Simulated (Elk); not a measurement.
**Density of states of TaRu**

Space group P4/mmm (No. 123). a = 3.041 Å, b = 3.041 Å, c = 3.410 Å, α = 90.00°, β = 90.00°, γ = 90.00°
| atom | site | symmetry | x | y | z |
| --- | --- | --- | --- | --- | --- |
| Ta | 1d | 4/mmm | 0.5000 | 0.5000 | 0.5000 |
| Ru | 1a | 4/mmm | 0.0000 | 0.0000 | 0.0000 |

The runs use the primitive cell with vectors (3.041, 0.000, 0.000), (0.000, 3.041, 0.000), (0.000, 0.000, 3.410) Å, to which the k mesh refers.

The structure is tetragonal, space group P4/mmm (No. 123). The conventional cell has a = 3.041 Å, b = 3.041 Å, c = 3.410 Å, α = 90.00°, β = 90.00°, γ = 90.00°. Ta (site symmetry 4/mmm) has 8 Ru at 2.74 Å and 4 Ta at 3.04 Å as nearest neighbours. Ru (site symmetry 4/mmm) has 8 Ta at 2.74 Å and 4 Ru at 3.04 Å as nearest neighbours.

The cell is the one relaxed in the Materials Project (mp-1601), not relaxed further here; entries there can be hypothetical.

Spin polarisation is left out, and whether a magnetic state lies lower isn't shown here.

Spin–orbit coupling is left out, though it moves levels of the heavy atoms by tenths of an eV or more.

Theory: DFT, PBE, all-electron APW+lo, Dirac cores, scalar-relativistic bands (Elk 11.2.3 with local patches).

Sampling and basis: a Γ-centred 11×11×10 k mesh, Fermi–Dirac smearing of 0.0816 eV, R·Kmax = 8 on the mean sphere radius, lmax = 10, no spin polarisation; no run of a second program bears this one out, and levels, gaps and moments can depend on Elk's basis and start.

States per eV and cell, averaged over 0.6 eV, from -9.0 to 6.4 eV, with energies (bin centres) from the Fermi level; empty bins are left out. The partial columns, the largest 5 alone, are parts inside the muffin-tin spheres by angular momentum, or the part between the spheres (interstitial), summed over atoms of an element.

```
E (eV)  total  Ru d  Ta d  interstitial  Ta p  Ru p
  -8.8   0.01  0.00  0.00          0.00  0.00  0.00
  -8.2   0.07  0.00  0.00          0.04  0.00  0.00
  -7.6   0.14  0.00  0.00          0.08  0.00  0.00
  -7.1   0.21  0.00  0.00          0.11  0.01  0.00
  -6.5   0.32  0.02  0.01          0.17  0.01  0.01
  -5.9   0.96  0.20  0.09          0.43  0.02  0.02
  -5.3   1.87  0.55  0.27          0.74  0.03  0.03
  -4.8   2.46  0.90  0.43          0.88  0.05  0.03
  -4.2   2.23  0.93  0.43          0.71  0.05  0.03
  -3.6   2.82  1.44  0.48          0.77  0.07  0.04
  -3.0   2.74  1.45  0.48          0.68  0.06  0.04
  -2.4   3.33  1.74  0.51          0.84  0.10  0.08
  -1.9   2.29  1.11  0.33          0.62  0.08  0.08
  -1.3   1.01  0.50  0.13          0.27  0.04  0.04
  -0.7   0.79  0.33  0.18          0.21  0.03  0.03
  -0.1   1.82  0.71  0.58          0.40  0.03  0.05
   0.5   2.37  0.89  0.91          0.45  0.02  0.05
   1.0   2.33  0.90  0.89          0.41  0.03  0.05
   1.6   2.58  0.85  1.09          0.48  0.06  0.06
   2.2   1.51  0.40  0.74          0.27  0.03  0.03
   2.8   1.10  0.22  0.65          0.17  0.02  0.02
   3.3   1.49  0.28  0.94          0.21  0.02  0.02
   3.9   1.83  0.41  1.14          0.21  0.02  0.02
   4.5   1.12  0.27  0.67          0.13  0.02  0.01
   5.1   0.52  0.12  0.26          0.09  0.02  0.02
   5.7   0.65  0.10  0.32          0.13  0.03  0.03
   6.2   0.79  0.10  0.36          0.18  0.04  0.04
```

(1) Where is the centre of the filled Ru d states between -15 eV and the top of the filled states?

Answers

(1) -3.04 eV from the Fermi level.

Timing: the Elk run behind this (2 atoms in its input) needed 84 s of wall time on one thread (processor not recorded).
